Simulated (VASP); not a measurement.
# CoO2 (P-3m1) in VASP: equation of state

How stiff is CoO2 in PBE, and what volume does it want? The cell is scaled to several volumes.

All numbers are computed with VASP 6.6.1; they aren't measurements. Logs are shortened: lines on timing, memory, paths and dates and some standing lists are left out, and cuts for length are marked.

## Step 1: The structure

The structure is trigonal, space group P-3m1 (No. 164). Conventional cell: a = 2.821 Å, b = 2.821 Å, c = 4.240 Å, α = 90.00°, β = 90.00°, γ = 120.00°. Around Co (site symmetry -3m) lie 6 O at 1.84 Å. O (site symmetry 3m) is surrounded by 3 Co at 1.84 Å.

## Step 2: Equation of state, PBE, collinear spin, ferromagnetic start, 9.16 Å³/atom (volume scaled by 0.94)

File INCAR:

```
SYSTEM = CoO2
PREC     = Accurate       ! precision mode
ENCUT    = 520            ! plane-wave cutoff, eV
EDIFF    = 1E-7           ! SCF threshold, eV
ISMEAR   = -1             ! smearing method
SIGMA    = 0.05           ! smearing width, eV
LREAL    = .False.        ! projectors in reciprocal space
LASPH    = .True.         ! aspherical terms in the spheres
NELM     = 120            ! most SCF steps
ALGO     = Normal         ! electronic algorithm
ISIF     = 2              ! what is computed and relaxed
LWAVE    = .False.        ! write WAVECAR
LCHARG   = .False.        ! write CHGCAR
ISPIN    = 2              ! spin polarisation
MAGMOM   = 2 0 0          ! initial moments
LORBIT   = 11             ! projections on sites
LMAXMIX  = 4              ! l up to which the mixer works
GGA      = PE             ! functional
NBANDS   = 22             ! bands
```

File KPOINTS:

```
Automatic mesh
0
Gamma
  11 11 6
  0 0 0
```

File POSCAR:

```
CoO2
1.0
    2.7632164955      0.0000000000      0.0000000000
   -1.3816082477      2.3930156812      0.0000000000
    0.0000000000      0.0000000000      4.1537389768
Co O
1 2
Direct
    0.0000000000      0.0000000000      0.0000000000
    0.6666666667      0.3333333333      0.8000000000
    0.3333333333      0.6666666667      0.2000000000
```

Potentials or basis: VASP PAW PBE potentials, release 64 (Co, O).

Command:

```sh
$ cat potpaw_PBE.64/Co/POTCAR potpaw_PBE.64/O/POTCAR > POTCAR
$ mpirun -np 1 vasp_std > vasp.out
```

OUTCAR:

```text
SYSTEM = CoO2
   PREC = Accurate
   ENCUT = 520
   EDIFF = 1E-7
   ISMEAR = -1
   LREAL = .False.
   LASPH = .True.
   NELM = 120
   ISIF = 2
   ISPIN = 2
   LORBIT = 11
   GGA = PE

 Found     84 irreducible k-points:

 Following reciprocal coordinates:
            Coordinates               Weight
  0.000000  0.000000  0.000000      1.000000
  0.090909 -0.000000  0.000000      6.000000
  0.181818  0.000000  0.000000      6.000000
  0.272727  0.000000  0.000000      6.000000
  0.363636  0.000000  0.000000      6.000000
  0.454545  0.000000  0.000000      6.000000
   k-points           NKPTS =     84   k-points in BZ     NKDIM =     84   number of bands    NBANDS=     22
   number of dos      NEDOS =    301   number of ions     NIONS =      3
   total plane-waves  NPLWV =  18432
   dimension x,y,z NGX =    24 NGY =   24 NGZ =   32
   dimension x,y,z NGXF=    48 NGYF=   48 NGZF=   64
   ions per type =               1   2
   NGX,Y,Z   is equivalent  to a cutoff of  14.44, 14.44, 12.81 a.u.
   NGXF,Y,Z  is equivalent  to a cutoff of  28.88, 28.88, 25.61 a.u.
 SYSTEM =  CoO2
   PREC   = accura    normal or accurate (medium, high low for compatibility)
   ISTART =      0    job   : 0-new  1-cont  2-samecut
   ICHARG =      2    charge: 1-file 2-atom 10-const
   ISPIN  =      2    spin polarized calculation?
   LNONCOLLINEAR =      F non collinear calculations
   LSORBIT =      F    spin-orbit coupling
   LASPH  =      T    aspherical Exc in radial PAW
   ENCUT  =  520.0 eV  38.22 Ry    6.18 a.u.   5.14  5.14  7.72*2*pi/ulx,y,z
   NELM   =    120;   NELMIN=  2; NELMDL= -5     # of ELM steps
   EDIFF  = 0.1E-06   stopping-criterion for ELM
   LREAL  =      F    real-space projection
   EDIFFG = 0.1E-05   stopping-criterion for IOM
   NSW    =      0    number of steps for IOM
   IBRION =     -1    ionic relax: 0-MD 1-quasi-New 2-CG
   NFREE  =      0    steps in history (QN), initial steepest desc. (CG)
   ISIF   =      2    stress and relaxation
   ISYM   =      2    0-nonsym 1-usesym 2-fastsym
   POTIM  = 0.5000    time-step for ionic-motion
   TEBEG  =    0.0;   TEEND  =   0.0 temperature during run
   PSTRESS=    0.0 pullay stress
   NELECT =      21.0000    total number of electrons
   NUPDOWN=      -1.0000    fix difference up-down
   EMIN   =  10.00;   EMAX   =-10.00  energy-range for DOS
   EFERMI =   0.00;   METHOD = LEGACY
   ISMEAR =    -1;   SIGMA  =   0.05  broadening in eV -4-tet -1-fermi 0-gaus
   EFERMI_NEDOS =   21; number of points for ismear=-14 and -15
   IALGO  =     38    algorithm
   IMIX   =      4    mixing-type and parameters
     AMIX     =   0.40;   BMIX     =  1.00
     AMIX_MAG =   1.60;   BMIX_MAG =  1.00
  volume/ion in A,a.u.               =       9.16        61.78
  Fermi-wavevector in a.u.,A,eV,Ry     =   1.496976  2.828874 30.489783  2.240936
  Thomas-Fermi vector in A             =   2.608923
   LORBIT       =     11    0 simple, 1 ext, 2 COOP (PROOUT), +10 PAW based schemes
   GGA     = PE    functional components
   LHFCALC =     F    Hartree Fock is set to
   AEXX    =    0.0000 exact exchange contribution
   IVDW    =     0    specifies the selected vdW correction
   LEPSILON=     F    determine dielectric tensor
   LRPA    =     F    only Hartree local field effects (RPA)
 spin polarized calculation
  energy-cutoff  :      520.00
  volume of cell :       27.47
 maximum number of plane-waves:       760
 NGX is ok and might be reduce to    24
   NGX = 11   NGY = 11   NGZ = 15

 number of electron      21.0000006 magnetization       0.5613697

 Free energy of the ion-electron system (eV)
  ---------------------------------------------------
  ext. energy  EPLUGINS =         0.00000000
  ---------------------------------------------------
  free energy    TOTEN  =       -19.17229616 eV

  energy without entropy =      -19.15270148  energy(sigma->0) =      -19.16249882

 E-fermi :   4.8192     XC(G=0): -11.5943

 val. band max:        4.8170222412   @ k =   0.0000   0.3636   0.1667
 cond. band min:       4.8213084281   @ k =   0.3636   0.2727   0.5000
 fundamental gap:      0.0042861869
 Fermi energy:         4.8191519968

 spin component 1

 k-point     1 :       0.0000    0.0000    0.0000
  band No.  band energies     occupation
      1     -16.1112      1.00000
      2     -12.6274      1.00000
      3      -1.8935      1.00000
      4      -1.8786      1.00000
      5      -1.8786      1.00000
      6       2.7872      1.00000
[... 14 lines left out ...]
     21      30.4535      0.00000
     22      30.6930      0.00000

 k-point     2 :       0.0909   -0.0000    0.0000
  band No.  band energies     occupation
      1     -15.9851      1.00000
      2     -12.6773      1.00000
      3      -1.8746      1.00000
      4      -1.7869      1.00000
      5      -1.7556      1.00000
      6       2.1258      1.00000
[... 14 lines left out ...]
     21      31.1021      0.00000
     22      32.0161      0.00000

 k-point     3 :       0.1818    0.0000    0.0000
  band No.  band energies     occupation
      1     -15.6276      1.00000
      2     -12.8165      1.00000
      3      -1.8423      1.00000
      4      -1.5309      1.00000
      5      -1.3632      1.00000
      6       0.9952      1.00000
[... 14 lines left out ...]
     21      30.0640      0.00000
     22      31.6300      0.00000

 k-point     4 :       0.2727    0.0000    0.0000
  band No.  band energies     occupation
      1     -15.1030      1.00000
      2     -13.0206      1.00000
      3      -1.8337      1.00000
      4      -1.1749      1.00000
      5      -0.8318      1.00000
      6       0.0159      1.00000
[... 14 lines left out ...]
     21      28.8282      0.00000
     22      32.5394      0.00000

 k-point     5 :       0.3636    0.0000    0.0000
  band No.  band energies     occupation
      1     -14.5161      1.00000
      2     -13.2679      1.00000
      3      -2.1928      1.00000
      4      -0.8430      1.00000
      5      -0.5841      1.00000
      6       0.1505      1.00000
[... 14 lines left out ...]
     21      29.1233      0.00000
     22      34.1094      0.00000

 k-point     6 :       0.4545    0.0000    0.0000
  band No.  band energies     occupation
      1     -13.9904      1.00000
      2     -13.5654      1.00000
      3      -2.6485      1.00000
      4      -0.6680      1.00000
      5      -0.2658      1.00000
      6       0.5816      1.00000
[... 14 lines left out ...]
     21      29.7812      0.00000
     22      34.7817      0.00000

 [... further k-points ...]

 spin component 2

 k-point     1 :       0.0000    0.0000    0.0000
  band No.  band energies     occupation
      1     -15.9982      1.00000
      2     -12.4955      1.00000
      3      -1.7218      1.00000
      4      -1.7218      1.00000
      5      -1.6875      1.00000
      6       3.3242      1.00000
[... 14 lines left out ...]
     21      30.5712      0.00000
     22      30.7650      0.00000

 k-point     2 :       0.0909   -0.0000    0.0000
  band No.  band energies     occupation
      1     -15.8716      1.00000
      2     -12.5452      1.00000
      3      -1.7179      1.00000
      4      -1.6314      1.00000
      5      -1.5487      1.00000
      6       2.4089      1.00000
[... 14 lines left out ...]
     21      31.1863      0.00000
     22      32.0729      0.00000

 k-point     3 :       0.1818    0.0000    0.0000
  band No.  band energies     occupation
      1     -15.5124      1.00000
      2     -12.6841      1.00000
      3      -1.6842      1.00000
      4      -1.3786      1.00000
      5      -1.1535      1.00000
      6       1.1962      1.00000
[... 14 lines left out ...]
     21      30.1458      0.00000
     22      31.7122      0.00000

 k-point     4 :       0.2727    0.0000    0.0000
  band No.  band energies     occupation
      1     -14.9851      1.00000
      2     -12.8880      1.00000
      3      -1.6659      1.00000
      4      -1.0242      1.00000
      5      -0.6291      1.00000
      6       0.1762      1.00000
[... 14 lines left out ...]
     21      28.8787      0.00000
     22      32.6263      0.00000

 k-point     5 :       0.3636    0.0000    0.0000
  band No.  band energies     occupation
      1     -14.3947      1.00000
      2     -13.1361      1.00000
      3      -2.0229      1.00000
      4      -0.6835      1.00000
      5      -0.4482      1.00000
      6       0.3560      1.00000
[... 14 lines left out ...]
     21      29.2067      0.00000
     22      34.1914      0.00000

 k-point     6 :       0.4545    0.0000    0.0000
  band No.  band energies     occupation
      1     -13.8653      1.00000
      2     -13.4355      1.00000
      3      -2.4892      1.00000
      4      -0.4908      1.00000
      5      -0.1459      1.00000
      6       0.8052      1.00000
[... 14 lines left out ...]
     21      29.8753      0.00000
     22      34.8640      0.00000

 [... further k-points ...]
[... 5 lines left out ...]
  --------------------------------------------------------------------------------------
  -------------------------------------------------------------------------------------
  Total        5.7918466      5.7918466      4.7558362      0.0000000      0.0000000      0.0000000
  in kB      337.8531492    337.8531492    277.4200269      0.0000000      0.0000000      0.0000000
  external PRESSURE =     317.7087751 kB  Pullay stress =       0.0000000 kB

 VOLUME and BASIS-vectors are now :
 -----------------------------------------------------------------------------
  energy-cutoff  :      520.00
  volume of cell :       27.47
      direct lattice vectors                 reciprocal lattice vectors
     2.763216496  0.000000000  0.000000000     0.361897087  0.208941380  0.000000000
    -1.381608248  2.393015681  0.000000000     0.000000000  0.417882761  0.000000000
     0.000000000  0.000000000  4.153738977     0.000000000  0.000000000  0.240746952

 POSITION                                       TOTAL-FORCE (eV/Angst)
 -----------------------------------------------------------------------------------
      0.00000      0.00000      0.00000        -0.000000      0.000000     -0.000000
      1.38161      0.79767      3.32299        -0.000000      0.000000     -2.514023
     -0.00000      1.59534      0.83075         0.000000     -0.000000      2.514023
 -----------------------------------------------------------------------------------
    total drift:                                0.000000     -0.000000      0.000000

  FREE ENERGIE OF THE ION-ELECTRON SYSTEM (eV)
  ---------------------------------------------------
  free  energy   TOTEN  =       -19.1722961605 eV

  energy  without entropy=      -19.1527014766  energy(sigma->0) =      -19.16249882

 total charge

# of ion       s       p       d       tot
------------------------------------------
    1        0.538   0.930   7.371   8.839
    2        1.589   3.430   0.000   5.019
    3        1.589   3.430   0.000   5.019
--------------------------------------------------
tot          3.716   7.789   7.371  18.876

 magnetization (x)

# of ion       s       p       d       tot
------------------------------------------
    1        0.004   0.015   0.381   0.400
    2        0.002   0.070   0.000   0.072
    3        0.002   0.070   0.000   0.072
--------------------------------------------------
tot          0.007   0.155   0.381   0.543
```

Run time: 65 s. Hardware: 1 thread of Intel Xeon Platinum 8488C (Sapphire Rapids), shared host; peak memory 0.21 GiB.

Results:

```yaml
Free_energy: -19.1723 eV
Pressure: 31.8 GPa
Largest_force: 2.514 eV/Å
Band_gap_on_the_k_mesh: none (metal or under the smearing width)
Net_moment: 0.56 μB per cell
Site_moments: Co +0.40; O +0.07 μB
Valence_electrons_inside_the_program's_atomic_spheres: Co 8.84; O 5.02
```

Caveat: a cell with one magnetic atom can't hold antiferromagnetic order, which such compounds often take; semilocal functionals often make such compounds metallic where correlation or magnetic order opens a gap, which also shifts bond lengths; forces of over 1 eV/Å show positions far from the minimum, so gaps and moduli don't describe the material at rest.

(Part 1 of 2 ends here.)
